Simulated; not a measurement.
A plane-wave DFT run (scalar-relativistic PAW potentials unless the input names others): input and command.

```yaml
crystal:
  lattice:
    - [2.5407543558, -4.0913607796, 0.0]
    - [2.5407543558, 4.0913607796, 0.0]
    - [0.0, 0.0, 3.9495212073]
  atoms:
    - { symbol: "Y", position: [0.0, 0.0, 0.0] }
    - { symbol: Si, position: [0.5, 0.5, 0.5] }
    - { symbol: Ni, position: [0.3421225794, 0.6578774206, 0.0] }
    - { symbol: Ni, position: [0.6578774206, 0.3421225794, 0.0] }
    - { symbol: Ni, position: [0.5, 0.0, 0.5] }
    - { symbol: Ni, position: [0.0, 0.5, 0.5] }
basis:
  ecutwfc: 420
  xc_grid: 4
kpoints:
  mp_grid: { grid: [10, 10, 10] }
hamiltonian:
  xc: pbe
  hubbard: { sites: [{ species: "Y", l: d, u_eff: 3.0 }], double_counting: fll }
scf:
  occupations: { method: gaussian, width: 0.1 }
  mixing: { algorithm: broyden, beta: 0.1 }
output:
  forces: true
  eigenvalues: true
  stress: true
```

```bash
dft run input.yaml --threads 1 --pin off --max-ram 2560MiB --backend cpu --events-out ev --progress --plain --runs-dir out
```

Abridged log:
```
Y: projections on atomic orbitals take those of the free atom [Ar 3d10] 4s2 4p6 4d1 5s2, of charge +0.00 (hamiltonian.pseudopotentials.projection_atoms); the dataset's partial waves leave at most 3.7e-6 of an orbital's norm unspanned inside its sphere
Si: projections on atomic orbitals take those of the free atom [Ne] 3s2 3p2, of charge +0.00 (hamiltonian.pseudopotentials.projection_atoms); the dataset's partial waves leave at most 6.1e-8 of an orbital's norm unspanned inside its sphere
Ni: projections on atomic orbitals take those of the free atom [Ne] 3s2 3p6 3d8 4s2, of charge +0.00 (hamiltonian.pseudopotentials.projection_atoms); the dataset's partial waves leave at most 1.6e-6 of an orbital's norm unspanned inside its sphere
Pseudopotentials: kind: paw
Pseudopotential: Y, paw, valence charge 11, recommended cutoff 420 eV (normal)
Pseudopotential: Si, paw, valence charge 4, recommended cutoff 420 eV (normal)
Pseudopotential: Ni, paw, valence charge 18, recommended cutoff 420 eV (normal)
Functional definition: PBE
Crystal: 6 atoms, lattice volume = 82.112 Å³
Basis set: ecut = 420 eV, 1621 PW (Γ), exchange–correlation on 144×144×108 points (64 copies of the dense FFT grid, shifted against one another)
Bands: 53, of which v1, the nominal top of the filled ones, is band 44 counted from 1 (43 counted from 0)
Symmetry: 8 space group operations
Space group: Cmmm (ITA 65), of the structure as read, at distance tolerance 4.3e-5 Å
k-points: 186 of 1000
Initial density: superposition of atomic densities (chi_scale 0.1, normalization cell, long waves kept (reshape's long-wave potential 0.00 eV rms))
Initial wavefunctions: pseudopotential atomic-orbital guess
Functional: x = pbe(κ = 0.804, μ = 0.21951497), c = pbe(β = 0.06672455)
SCF iter   1: F=—  HF=-27845.122145 eV  |F-HF|=—  |Δ(HF+E_count)|=         —  Δρ=7.20e-2  dr2=4.99e0  ethr=3.10e-3  ⟨swp⟩=5.5  Hψ=32602  notcnv=0  defer=67
SCF iter   2: F=—  HF=-27844.955056 eV  |F-HF|=—  |Δ(HF+E_count)|=   1.67e-1  Δρ=5.09e-2  dr2=3.05e0  ethr=3.10e-3  ⟨swp⟩=2.0  Hψ=12464  notcnv=0  defer=499  κ⁻¹=1.0e0(r=1)
SCF iter   3: F=—  HF=-27844.764965 eV  |F-HF|=—  |Δ(HF+E_count)|=   1.90e-1  Δρ=2.76e-2  dr2=9.61e-1  ethr=3.10e-3  ⟨swp⟩=2.1  Hψ=10503  notcnv=0  defer=499  κ⁻¹=2.8e-3(r=2)
SCF iter   4: F=—  HF=-27844.519637 eV  |F-HF|=—  |Δ(HF+E_count)|=   2.45e-1  Δρ=2.06e-2  dr2=3.16e-1  ethr=1.10e-3  ⟨swp⟩=2.5  Hψ=16679  notcnv=0  defer=525  κ⁻¹=1.3e-4(r=3)
SCF iter   5: F=—  HF=-27844.556393 eV  |F-HF|=—  |Δ(HF+E_count)|=   3.68e-2  Δρ=3.30e-2  dr2=7.48e-1  ethr=3.63e-4  ⟨swp⟩=2.0  Hψ=10312  notcnv=0  defer=525  κ⁻¹=7.2e-5(r=4)
SCF iter   6: F=—  HF=-27844.462083 eV  |F-HF|=—  |Δ(HF+E_count)|=   9.43e-2  Δρ=1.15e-2  dr2=4.98e-2  ethr=3.63e-4  ⟨swp⟩=2.0  Hψ=14951  notcnv=0  defer=525  κ⁻¹=1.8e-5(r=5)
SCF iter   7: F=—  HF=-27844.495220 eV  |F-HF|=—  |Δ(HF+E_count)|=   3.31e-2  Δρ=6.65e-3  dr2=2.36e-2  ethr=5.72e-5  ⟨swp⟩=2.1  Hψ=18389  notcnv=0  defer=519  κ⁻¹=2.0e-6(r=6)
SCF iter   8: F=—  HF=-27844.490534 eV  |F-HF|=—  |Δ(HF+E_count)|=   4.69e-3  Δρ=4.54e-3  dr2=1.56e-2  ethr=2.71e-5  ⟨swp⟩=2.0  Hψ=14187  notcnv=0  defer=517  κ⁻¹=1.3e-6(r=7)
   ...
SCF iter  13: F=—  HF=-27844.487064 eV  |F-HF|=—  |Δ(HF+E_count)|=   1.50e-4  Δρ=3.34e-4  dr2=7.28e-5  ethr=6.48e-7  ⟨swp⟩=2.0  Hψ=13599  notcnv=0  defer=514  κ⁻¹=1.8e-7(r=8)
SCF iter  14: F=—  HF=-27844.487057 eV  |F-HF|=—  |Δ(HF+E_count)|=   6.43e-6  Δρ=1.58e-4  dr2=1.41e-5  ethr=8.36e-8  ⟨swp⟩=1.0  Hψ=9377  notcnv=0  defer=514  κ⁻¹=1.1e-7(r=8)
SCF iter  15: F=—  HF=-27844.487054 eV  |F-HF|=—  |Δ(HF+E_count)|=   3.56e-6  Δρ=4.70e-5  dr2=1.29e-6  ethr=1.62e-8  ⟨swp⟩=2.2  Hψ=15708  notcnv=0  defer=514  κ⁻¹=5.8e-6(r=8)
SCF iter  16: F=—  HF=-27844.487054 eV  |F-HF|=—  |Δ(HF+E_count)|=   3.85e-7  Δρ=2.21e-5  dr2=1.72e-7  ethr=1.49e-9  ⟨swp⟩=2.0  Hψ=17448  notcnv=0  defer=514  κ⁻¹=1.0e-6(r=8)
SCF iter  17: F=—  HF=-27844.487054 eV  |F-HF|=—  |Δ(HF+E_count)|=   1.49e-8  Δρ=2.32e-5  dr2=2.60e-7  ethr=1.15e-10  ⟨swp⟩=10.0  Hψ=41800  notcnv=0  κ⁻¹=1.9e-7(r=8)
SCF iter  18: F=—  HF=-27844.487054 eV  |F-HF|=—  |Δ(HF+E_count)|=   9.52e-8  Δρ=1.16e-5  dr2=7.32e-8  ethr=1.15e-10  ⟨swp⟩=3.7  Hψ=36883  notcnv=0  κ⁻¹=3.5e-7(r=8)
SCF iter  19: F=—  HF=-27844.487054 eV  |F-HF|=—  |Δ(HF+E_count)|=   3.54e-8  Δρ=9.99e-6  dr2=4.51e-8  ethr=8.41e-11  ⟨swp⟩=3.1  Hψ=26975  notcnv=0  κ⁻¹=4.6e-7(r=8)
SCF iter  20: F=-27844.487054 eV  HF=-27844.487054 eV  |F-HF|=1.70e-8  |Δ(HF+E_count)|=   4.56e-8  Δρ=7.56e-6  dr2=1.75e-8  ethr=5.18e-11  ⟨swp⟩=3.3  Hψ=26951  notcnv=0
SCF 1 converged in 20 iterations: F = -27844.487054 eV  dr2 = 1.75e-8
SCF converged after 20 iterations
Stability not checked: this state was not tested for a lower state beside it, because the mixer in use, unlike msr1, does not test its closes by its own steps (another_mixer; see scf.mixing.algorithm and scf.lower_state_search)
Free energy (F): -27844.487054 eV
Harris-Foulkes:  -27844.487054 eV  (|F-HF|=1.70e-8)
Internal energy: -27844.468604 eV  (E = F + TS)
E sigma→0 (E₀):  -27844.477829 eV
Entropy (-TS):   -0.018450 eV (-3.075 meV/atom)
Fermi energy:    15.501729 eV
--- Forces (eV/Å), atoms counted from 1 ---
  atom   1  Y      0.00000000     0.00000000     0.00000000
  atom   2  Si     0.00000000     0.00000000     0.00000000
  atom   3  Ni     0.00000000    -0.08377981     0.00000000
  atom   4  Ni     0.00000000     0.08377981     0.00000000
  atom   5  Ni     0.00000000     0.00000000     0.00000000
  atom   6  Ni     0.00000000     0.00000000     0.00000000
--- Stress (GPa, compression-positive) ---
        3.459120       0.000000       0.000000
        0.000000       2.562759       0.000000
        0.000000       0.000000       1.833703
  P = ⅓ Tr σ = 2.6185 GPa (26.185 kbar)
Occupation matrices written to <dir>
```

Apart from outputs, empty bands and the relaxation, which only the reference makes, the input differs from a reference run on usual settings in hamiltonian.hubbard: not typed → {"sites": [{"species": "Y", "l": "d", "u_eff": 3.0}], "double_counting": "fll"}; scf.mixing.algorithm: not typed → "broyden"; scf.mixing.beta: not typed → 0.1; basis.xc_grid: not typed → 4. The reference, at the same geometry, ended its own course with pressure -0.01 GPa, largest force 0.002 eV/Å, no gap on the mesh. This run converged in 20 SCF iterations with an energy at zero smearing 424 meV/atom above the reference's (the Hamiltonian itself differs), pressure 2.62 GPa, largest force 0.084 eV/Å, no gap on the mesh.

It took 120 s on 1 thread of Intel(R) Xeon(R) Processor @ 2.70GHz (shared host), peak memory 1.4 GiB.